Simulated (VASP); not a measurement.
# SrCoO3 (Pm-3m) in VASP: notebook

Aim: see how the results for SrCoO3 move with the level of theory and the settings. Levels: LDA, optPBE-vdW. Tasks: single point.

Everything below comes from runs of VASP 6.6.1. Logs are shortened: lines on timing, memory, paths and dates and some standing lists are left out, and cuts for length are marked.

**1. Starting point**

The structure is cubic, space group Pm-3m (No. 221). Conventional cell: a = 3.829 Å, b = 3.829 Å, c = 3.829 Å, α = 90.00°, β = 90.00°, γ = 90.00°. Sr (site symmetry m-3m) is surrounded by 12 O at 2.71 Å. Co (site symmetry m-3m) is surrounded by 6 O at 1.91 Å. Around O (site symmetry 4/mmm) lie 2 Co at 1.91 Å.

**2. Single point, LDA, collinear spin, ferromagnetic start**

INCAR

```
SYSTEM = SrCoO3
ALGO     = Normal         ! electronic algorithm
EDIFF    = 1E-7           ! SCF threshold, eV
ENCUT    = 500            ! plane-wave cutoff, eV
GGA      = CA             ! functional
ISIF     = 2              ! what is computed and relaxed
ISMEAR   = 0              ! smearing method
ISPIN    = 2              ! spin polarisation
LASPH    = .TRUE.         ! aspherical terms in the spheres
LCHARG   = .TRUE.         ! write CHGCAR
LELF     = .TRUE.         ! ELF
LMAXMIX  = 4              ! l up to which the mixer works
LORBIT   = 11             ! projections on sites
LREAL    = .FALSE.        ! projectors in reciprocal space
LVHAR    = .TRUE.       
LWAVE    = .FALSE.        ! write WAVECAR
MAGMOM   = 0 2 0 0 0      ! initial moments
NELM     = 120            ! most SCF steps
PREC     = Accurate       ! precision mode
SIGMA    = 0.1            ! smearing width, eV
```

KPOINTS

```
k-points
0
G
  7 7 7
  0 0 0
```

POSCAR

```
SrCoO3
3.8289
    1.000000000000      0.000000000000      0.000000000000
    0.000000000000      1.000000000000      0.000000000000
    0.000000000000      0.000000000000      1.000000000000
Sr Co O
1 1 3
Direct
    0.0000000000      0.0000000000      0.0000000000
    0.5000000000      0.5000000000      0.5000000000
    0.5000000000      0.0000000000      0.5000000000
    0.0000000000      0.5000000000      0.5000000000
    0.5000000000      0.5000000000      0.0000000000
```

Potentials or basis: VASP PAW LDA potentials, release 64 (Sr_sv, Co, O).

Command:

```sh
> cat potpaw_LDA.64/Sr_sv/POTCAR potpaw_LDA.64/Co/POTCAR potpaw_LDA.64/O/POTCAR > POTCAR
> mpirun -np 1 vasp_std > vasp.out
```

OUTCAR:

```text
SYSTEM = SrCoO3
   EDIFF = 1E-7
   ENCUT = 500
   GGA = CA
   ISIF = 2
   ISMEAR = 0
   ISPIN = 2
   LASPH = .TRUE.
   LORBIT = 11
   LREAL = .FALSE.
   NELM = 120
   PREC = Accurate

 ion  position               nearest neighbor table
   1  0.000  0.000  0.000-   3 2.71   4 2.71   5 2.71   3 2.71   4 2.71   4 2.71   5 2.71   4 2.71
                             3 2.71   5 2.71   3 2.71   5 2.71   2 3.32   2 3.32   2 3.32   2 3.32
   2  0.500  0.500  0.500-   3 1.91   4 1.91   5 1.91   5 1.91   3 1.91   4 1.91   1 3.32   1 3.32
                             1 3.32   1 3.32   1 3.32   1 3.32   1 3.32   1 3.32
   3  0.500  0.000  0.500-   2 1.91   2 1.91   1 2.71   1 2.71   1 2.71   1 2.71
   4  0.000  0.500  0.500-   2 1.91   2 1.91   1 2.71   1 2.71   1 2.71   1 2.71
   5  0.500  0.500  0.000-   2 1.91   2 1.91   1 2.71   1 2.71   1 2.71   1 2.71

  LATTYP: Found a simple cubic cell.
 ALAT       =     3.8289000000

  Lattice vectors:

 A1 = (   3.8289000000,   0.0000000000,   0.0000000000)
 A2 = (   0.0000000000,   3.8289000000,   0.0000000000)
 A3 = (   0.0000000000,   0.0000000000,   3.8289000000)

Analysis of symmetry for initial positions (statically):
=====================================================================
 Subroutine PRICEL returns:
 Original cell was already a primitive cell.

 Routine SETGRP: Setting up the symmetry group for a
 simple cubic supercell.

 Subroutine GETGRP returns: Found 48 space group operations
 (whereof 48 operations were pure point group operations)
 out of a pool of 48 trial point group operations.

The static configuration has the point symmetry O_h .

Analysis of symmetry for dynamics (positions and initial velocities):
=====================================================================
 Subroutine PRICEL returns:
 Original cell was already a primitive cell.

 Routine SETGRP: Setting up the symmetry group for a
 simple cubic supercell.

 Subroutine GETGRP returns: Found 48 space group operations
 (whereof 48 operations were pure point group operations)
 out of a pool of 48 trial point group operations.

The dynamic configuration has the point symmetry O_h .

Analysis of structural, dynamic, and magnetic symmetry:
=====================================================================
 Subroutine PRICEL returns:
 Original cell was already a primitive cell.

 Routine SETGRP: Setting up the symmetry group for a
 simple cubic supercell.

 Subroutine GETGRP returns: Found 48 space group operations
 (whereof 48 operations were pure point group operations)
 out of a pool of 48 trial point group operations.

The overall configuration has the point symmetry O_h .

 Subroutine INISYM returns: Found 48 space group operations
 (whereof 48 operations are pure point group operations),
 and found     1 'primitive' translations

----------------------------------------------------------------------------------------

                                     Primitive cell

  volume of cell :      56.1335

  direct lattice vectors                    reciprocal lattice vectors
     3.828900000  0.000000000  0.000000000     0.261171616  0.000000000  0.000000000
     0.000000000  3.828900000  0.000000000     0.000000000  0.261171616  0.000000000
     0.000000000  0.000000000  3.828900000     0.000000000  0.000000000  0.261171616

  length of vectors
     3.828900000  3.828900000  3.828900000     0.261171616  0.261171616  0.261171616

  position of ions in fractional coordinates (direct lattice)
     0.000000000  0.000000000  0.000000000
     0.500000000  0.500000000  0.500000000
     0.500000000  0.000000000  0.500000000
     0.000000000  0.500000000  0.500000000
     0.500000000  0.500000000  0.000000000

  ion indices of the primitive-cell ions
   primitive index   ion index
                 1           1
                 2           2
                 3           3
                 4           4
                 5           5

----------------------------------------------------------------------------------------

 KPOINTS: k-points

[... 58 lines left out ...]
     23       9.1674      0.00000

 k-point     2 :       0.1429    0.0000    0.0000
  band No.  band energies     occupation
      1     -28.4602      1.00000
      2     -14.3546      1.00000
      3     -12.8302      1.00000
      4     -12.7249      1.00000
      5     -10.5767      1.00000
      6     -10.5767      1.00000
[... 460 lines left out ...]
 k-point    20 :       0.4286    0.4286    0.4286
  band No.  band energies     occupation
      1     -28.3817      1.00000
      2     -13.1476      1.00000
      3     -12.9803      1.00000
      4     -12.9803      1.00000
      5     -10.8693      1.00000
      6     -10.8693      1.00000
[... 15 lines left out ...]
     22      11.0805      0.00000
     23      11.1390      0.00000
 Fermi energy:         3.9260697307

 spin component 2

 k-point     1 :       0.0000    0.0000    0.0000
  band No.  band energies     occupation
      1     -28.4553      1.00000
      2     -14.0809      1.00000
      3     -12.4061      1.00000
      4     -12.4061      1.00000
      5     -10.5750      1.00000
      6     -10.5750      1.00000
[... 15 lines left out ...]
     22       9.2275      0.00000
     23       9.2275      0.00000

 k-point     2 :       0.1429    0.0000    0.0000
  band No.  band energies     occupation
      1     -28.4490      1.00000
      2     -14.0789      1.00000
      3     -12.5175      1.00000
      4     -12.3971      1.00000
      5     -10.5605      1.00000
      6     -10.5605      1.00000
[... 460 lines left out ...]
 k-point    20 :       0.4286    0.4286    0.4286
  band No.  band energies     occupation
      1     -28.3715      1.00000
      2     -12.8627      1.00000
      3     -12.6827      1.00000
      4     -12.6827      1.00000
      5     -10.8428      1.00000
      6     -10.8428      1.00000
[... 15 lines left out ...]
     22      11.1576      0.00000
     23      11.2205      0.00000

------------------------ aborting loop because EDIFF is reached ----------------------------------------

  FORCE on cell =-STRESS in cart. coord.  units (eV):
  Direction    XX          YY          ZZ          XY          YZ          ZX
  --------------------------------------------------------------------------------------
  -------------------------------------------------------------------------------------
  Total       -4.5462912     -4.5462912     -4.5462912      0.0000000     -0.0000000     -0.0000000
  in kB     -129.7614697   -129.7614697   -129.7614697      0.0000000     -0.0000000     -0.0000000
  external PRESSURE =    -129.7614697 kB  Pullay stress =       0.0000000 kB

 VOLUME and BASIS-vectors are now :
 -----------------------------------------------------------------------------
  energy-cutoff  :      500.00
  volume of cell :       56.13
      direct lattice vectors                 reciprocal lattice vectors
     3.828900000  0.000000000  0.000000000     0.261171616  0.000000000  0.000000000
     0.000000000  3.828900000  0.000000000     0.000000000  0.261171616  0.000000000
     0.000000000  0.000000000  3.828900000     0.000000000  0.000000000  0.261171616

 POSITION                                       TOTAL-FORCE (eV/Angst)
 -----------------------------------------------------------------------------------
      0.00000      0.00000      0.00000         0.000000      0.000000      0.000000
      1.91445      1.91445      1.91445         0.000000      0.000000      0.000000
      1.91445      0.00000      1.91445         0.000000      0.000000      0.000000
      0.00000      1.91445      1.91445         0.000000      0.000000      0.000000
      1.91445      1.91445      0.00000         0.000000      0.000000      0.000000
 -----------------------------------------------------------------------------------
    total drift:                                0.000000      0.000000      0.000000

  FREE ENERGIE OF THE ION-ELECTRON SYSTEM (eV)
  ---------------------------------------------------
  free  energy   TOTEN  =       -36.1875795888 eV

  energy  without entropy=      -36.1636779564  energy(sigma->0) =      -36.17562877

 total charge

# of ion       s       p       d       tot
------------------------------------------
    1        2.000   5.785   0.221   8.006
    2        0.415   0.650   7.114   8.179
    3        1.559   3.377   0.000   4.936
    4        1.559   3.377   0.000   4.936
    5        1.559   3.377   0.000   4.936
--------------------------------------------------
tot          7.093  16.566   7.335  30.994

 magnetization (x)

# of ion       s       p       d       tot
------------------------------------------
    1        0.001   0.007   0.004   0.013
    2        0.008   0.007   1.618   1.634
    3        0.007   0.165   0.000   0.172
    4        0.007   0.165   0.000   0.172
    5        0.007   0.165   0.000   0.172
--------------------------------------------------
tot          0.032   0.510   1.623   2.164
```

Run time: 40 s. Hardware: 1 thread of Intel Xeon Platinum 8559C (Emerald Rapids), shared host; peak memory 0.18 GiB.

What came out:

```
Free energy                                           : -36.1876 eV
Pressure                                              : -13.0 GPa
Band gap on the k mesh                                : none (metal or under the smearing width)
Net moment                                            : 2.32 μB per cell
Site moments                                          : Sr +0.01; Co +1.63; O +0.17 μB
Valence electrons inside the program's atomic spheres : Sr 8.01; Co 8.18; O 4.94
```

Caveat: a cell with one magnetic atom can't hold antiferromagnetic order, which such compounds often take; semilocal functionals often make such compounds metallic where correlation or magnetic order opens a gap, which also shifts bond lengths.

**3. Single point, LDA, collinear spin, ferromagnetic start**

run.py

```python
from ase import Atoms
from ase.calculators.vasp import Vasp
from ase.dft.bandgap import bandgap

atoms = Atoms(
    ['Sr', 'Co', 'O', 'O', 'O'],
    cell=[[3.8289, 0.0, 0.0], [0.0, 3.8289, 0.0], [0.0, 0.0, 3.8289]],
    scaled_positions=[[0.0, 0.0, 0.0], [0.5, 0.5, 0.5], [0.5, 0.0, 0.5], [0.0, 0.5, 0.5], [0.5, 0.5, 0.0]],
    pbc=True,
)
atoms.set_initial_magnetic_moments([0.0, 2.0, 0.0, 0.0, 0.0])
calc = Vasp(
    directory='calc',
    xc='lda',
    pp='LDA',
    setups='minimal',
    prec='Accurate',
    encut=500,
    ediff=1e-06,
    ismear=0,
    sigma=0.1,
    lreal=False,
    lasph=True,
    nelm=100,
    algo='Normal',
    isif=2,
    lwave=False,
    lcharg=True,
    ispin=2,
    lorbit=11,
    lmaxmix=4,
    lelf=True,
    lvhar=True,
    kpts=[7, 7, 7],
    gamma=True,
    nbands=30,
)
atoms.calc = calc

print('energy (eV):', atoms.get_potential_energy())
print('free energy (eV):', atoms.get_potential_energy(force_consistent=True))
print('forces (eV/A):')
print(atoms.get_forces())
print('stress (eV/A^3, Voigt):', atoms.get_stress())
print('Fermi level (eV):', calc.get_fermi_level())
print('moment (muB):', atoms.get_magnetic_moment())
print('site moments (muB):', atoms.get_magnetic_moments())
gap, top, bottom = bandgap(calc)
print('band gap (eV):', gap, 'from (spin, k, band)', top, 'to', bottom)
```

Potentials or basis: VASP PAW LDA potentials, release 64 (Sr_sv, Co, O).

Command:

```sh
> python run.py
```

Wall time 38 s (1 thread of Intel Xeon Platinum 8559C (Emerald Rapids), shared host); peak memory 0.18 GiB.

Results (log left out):

```
Free energy                                           : -36.1876 eV
Pressure                                              : -12.9 GPa
Band gap on the k mesh                                : none (metal or under the smearing width)
Net moment                                            : 2.33 μB per cell
Site moments                                          : Sr +0.01; Co +1.64; O +0.17 μB
Valence electrons inside the program's atomic spheres : Sr 8.01; Co 8.18; O 4.94
```

Levels at points of the mesh, in eV from the Fermi level:
Spin up:
| k point | band 18 | band 19 | band 20 | band 21 | band 22 | band 23 |
| --- | --- | --- | --- | --- | --- | --- |
| (0.00, 0.00, 0.00) | -1.69 | -0.98 | -0.98 | -0.98 | 5.24 | 5.24 |
Spin down:
| k point | band 14 | band 15 | band 16 | band 17 | band 18 | band 19 | band 20 | band 21 |
| --- | --- | --- | --- | --- | --- | --- | --- | --- |
| (0.00, 0.00, 0.00) | -1.34 | -1.34 | -1.34 | -0.67 | -0.67 | -0.67 | -0.47 | -0.47 |

Caveat: a cell with one magnetic atom can't hold antiferromagnetic order, which such compounds often take; semilocal functionals often make such compounds metallic where correlation or magnetic order opens a gap, which also shifts bond lengths. With open d or f shells a metallic result of LDA can be an artefact of self-interaction; +U or a hybrid may open a gap.

**4. Single point, optPBE-vdW**

run.py

```python
from ase.calculators.vasp import Vasp
from ase.dft.bandgap import bandgap
from ase.io import read

atoms = read('SrCoO3.cif', primitive_cell=True, subtrans_included=False)
calc = Vasp(
    directory='calc',
    xc='optpbe-vdw',
    pp='PBE',
    setups='materialsproject',
    prec='Accurate',
    encut=520,
    ediff=1e-06,
    ismear=2,
    sigma=0.2,
    lreal=False,
    lasph=True,
    nelm=100,
    algo='Normal',
    isif=2,
    lwave=False,
    lcharg=False,
    kspacing=0.3,
    nbands=26,
)
atoms.calc = calc

print('energy (eV):', atoms.get_potential_energy())
print('free energy (eV):', atoms.get_potential_energy(force_consistent=True))
print('forces (eV/A):')
print(atoms.get_forces())
print('stress (eV/A^3, Voigt):', atoms.get_stress())
print('Fermi level (eV):', calc.get_fermi_level())
gap, top, bottom = bandgap(calc)
print('band gap (eV):', gap, 'from (spin, k, band)', top, 'to', bottom)
```

SrCoO3.cif

```cif
data_SrCoO3
_cell_length_a 3.82890000
_cell_length_b 3.82890000
_cell_length_c 3.82890000
_cell_angle_alpha 90.00000000
_cell_angle_beta 90.00000000
_cell_angle_gamma 90.00000000
_space_group_name_H-M_alt 'Pm-3m'
_space_group_name_Hall '-P 4 2 3'
_space_group_IT_number 221
loop_
_space_group_symop_operation_xyz
'x,y,z'
'-x,-y,-z'
'-y,x,z'
'y,-x,-z'
'-x,-y,z'
'x,y,-z'
'y,-x,z'
'-y,x,-z'
'x,-y,-z'
'-x,y,z'
'-y,-x,-z'
'y,x,z'
'-x,y,-z'
'x,-y,z'
'y,x,-z'
'-y,-x,z'
'z,x,y'
'-z,-x,-y'
'z,-y,x'
'-z,y,-x'
'z,-x,-y'
'-z,x,y'
'z,y,-x'
'-z,-y,x'
'-z,x,-y'
'z,-x,y'
'-z,-y,-x'
'z,y,x'
'-z,-x,y'
'z,x,-y'
'-z,y,x'
'z,-y,-x'
'y,z,x'
'-y,-z,-x'
'x,z,-y'
'-x,-z,y'
'-y,z,-x'
'y,-z,x'
'-x,z,y'
'x,-z,-y'
'-y,-z,x'
'y,z,-x'
'-x,-z,-y'
'x,z,y'
'y,-z,-x'
'-y,z,x'
'x,-z,y'
'-x,z,-y'
loop_
_atom_site_label
_atom_site_type_symbol
_atom_site_symmetry_multiplicity
_atom_site_Wyckoff_symbol
_atom_site_fract_x
_atom_site_fract_y
_atom_site_fract_z
_atom_site_occupancy
Sr1 Sr 1 a 0.0000000000 0.0000000000 0.0000000000 1
Co1 Co 1 b 0.5000000000 0.5000000000 0.5000000000 1
O1 O 3 c 0.5000000000 0.0000000000 0.5000000000 1
```

Potentials or basis: VASP PAW PBE potentials, release 64 (Sr_sv, Co, O).

Command:

```sh
> python run.py
```

Wall time 47 s (1 thread of Intel Xeon Platinum 8559C (Emerald Rapids), shared host); peak memory 0.34 GiB.

The run converged. Its results:

| Item | Value |
| --- | --- |
| Free energy | -21.8290 eV |
| Pressure | -1.2 GPa |
| Band gap on the k mesh | none (metal or under the smearing width) |

Levels at points of the mesh, in eV from the Fermi level:
```
           k point  band 16  band 17  band 18  band 19  band 20  band 21  band 22  band 23
(0.00, 0.00, 0.00)    -1.29    -0.63    -0.63    -0.59    -0.59    -0.59     5.81     5.81
(0.50, 0.00, 0.00)    -1.11    -1.11    -0.62     0.18     0.18     1.57     7.71     7.98
(0.50, 0.50, 0.00)    -0.23    -0.11    -0.01    -0.01     0.30     3.55     8.45     8.64
(0.50, 0.50, 0.50)    -0.13     0.21     0.21     0.21     3.56     3.56     7.46     7.46
```

Caveat: the PAW data sets were made with another functional, which shifts forces and pressure a little; an odd number of electrons without spin polarisation forces a metal; a magnetic or distorted state may lie lower; the run has no spin polarisation; semilocal functionals often make such compounds metallic where correlation or magnetic order opens a gap, which also shifts bond lengths. Spin polarisation is off, so any magnetic state and its effect on volume and gap are missing.

**5. The reference run**

An earlier run on the cell as given: functional PBE; potentials or basis VASP PAW PBE potentials, release 64 (Sr_sv, Co, O); cutoff 520 eV; k mesh 7 × 7 × 7; occupations fermi-dirac, width 0.05 eV; collinear spin, ferromagnetic start; starting moments [0.0, 2.0, 0.0, 0.0, 0.0] μB.

* Pressure: 1.4 GPa
* Band gap on the k mesh: none (metal or under the smearing width)
* Net moment: 2.78 μB per cell
* Site moments: Sr +0.01; Co +2.00; O +0.20 μB
* Valence electrons inside the program's atomic spheres: Sr 8.01; Co 8.13; O 4.98

**6. The runs side by side**

| level | potentials or basis | spin | k mesh | cutoff (eV) | smearing | k-point spacing | other keys | gap on the mesh (eV) | pressure (GPa) | moment (μB) |
| --- | --- | --- | --- | --- | --- | --- | --- | --- | --- | --- |
| LDA | VASP PAW LDA potentials, release 64 (Sr_sv, Co, O) | collinear, ferromagnetic start | 7 × 7 × 7 | 500 | gaussian 0.1 eV | - | - | none | -12.9 | 2.33 |
| optPBE-vdW | VASP PAW PBE potentials, release 64 (Sr_sv, Co, O) | off | - | 520 | methfessel-paxton 2 0.2 eV | 0.3 | ISMEAR = 2; SIGMA = 0.2; KSPACING = 0.3; ALGO = Normal | none | -1.2 | - |
| PBE | VASP PAW PBE potentials, release 64 (Sr_sv, Co, O) | collinear, ferromagnetic start | 7 × 7 × 7 | 520 | fermi-dirac 0.05 eV | - | - | none | 1.4 | 2.78 |

Alike in all rows: task single point; cell as given.

Caveats: semilocal functionals often make such compounds metallic where correlation or magnetic order opens a gap, which also shifts bond lengths; a cell with one magnetic atom can't hold antiferromagnetic order, which such compounds often take (some runs); the PAW data sets were made with another functional, which shifts forces and pressure a little (some runs); an odd number of electrons without spin polarisation forces a metal (some runs); a magnetic or distorted state may lie lower (some runs).

Absolute energies hang on the potentials; compare differences alone.
